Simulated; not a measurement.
## Field gradients at the nuclei in LaVO3

The cell is a computed structure from the Materials Project (it need not be an observed phase), taken as it stands.

Space group P2_1/c (No. 14); a = 7.7067, b = 5.5714, c = 5.6241 Å, β = 90.16°.

```
site  Wyckoff  site symmetry       x       y       z
  La       4e              1  0.2498  0.9915  0.0356
  V5       2c             -1  0.0000  0.0000  0.5000
  V6       2d             -1  0.5000  0.0000  0.5000
  O9       4e              1  0.7500  0.9314  0.5112
 O13       4e              1  0.4620  0.7839  0.7916
 O15       4e              1  0.0381  0.7087  0.2831
```

One atom of each set is listed.

All values are calculated (DFT, r2SCAN, plane waves and PAW, scalar-relativistic, collinear spin, 500 eV cutoff, Γ-centred 5×6×6 k-points, Fermi–Dirac smearing 0.05 eV), not measured. Start moments as typed (μB): 2 on each V, none on the rest.

V_zz is the principal component of the electric field gradient with the largest magnitude, η = (V_xx − V_yy)/V_zz and C_Q = eQV_zz/h.

¹³⁹La: I = 7/2, Q = 206.0 mb; 51V: I = 7/2, Q = -52.00 mb; ¹⁷O: I = 5/2, Q = -25.58 mb. Quadrupole moments are those of Pyykkö's year-2017 table.

**Question.** What field gradients does the calculation give at each kind of site?

**Answer.** 

```
site  atoms                                                   first shell  V_xx, V_yy, V_zz (10²¹ V/m²)     η  C_Q (MHz)
  La      4                   8 O at 2.43–2.73 Å; also 2 O at 3.11–3.13 Å           -0.62, -9.59, 10.21  0.88       50.9
  V5      2                                            6 O at 1.97–2.05 Å             2.79, 3.09, -5.88  0.05       7.40
  V6      2                                            6 O at 1.97–2.06 Å             2.39, 3.20, -5.59  0.14       7.02
  O9      4           2 V at 1.97 Å, angle 157°; also 4 La at 2.46–3.13 Å            -0.28, -1.34, 1.62  0.65      -1.00
 O13      4  2 V at 1.99–2.06 Å, 1 La at 2.43 Å; also 3 La at 2.66–3.32 Å             0.13, 2.54, -2.68  0.90       1.66
 O15      4  2 V at 1.99–2.05 Å, 1 La at 2.43 Å; also 3 La at 2.66–3.30 Å            -0.55, -2.04, 2.59  0.57      -1.60
```

At O9 V_zz points along the line of its two bonds (within 7°).

Runs of this kind can end above the lowest electronic state. The program didn't check the stability of this electronic state in full, so a lower one may lie near. Without spin–orbit coupling (the program notes it for La) the gradients can shift by some per cent, and by up to a factor of two, as the program warns. With a gap of 0.21 eV under a smearing of 0.05 eV the band edges are partly filled, so small gradients can hang on the smearing and the k-mesh. Measured LaVO3 orders antiferromagnetically, but in this run all moments are parallel, as the start or the cell imposes: fields and spin densities carried over to other atoms belong to this order alone, and gaps, moments and gradients can differ too.

Cost: the run behind this (20 atoms in its input) took 12 min of wall time on 4 threads of Intel Xeon Platinum 8259CL (Skylake/Cascade Lake). The command was `dft run input.yaml --threads 4 --pin off --max-ram 8192MiB --backend cpu --events-out ev --progress --plain --runs-dir out`. The host was shared, so the time is rough. The program was a development build.
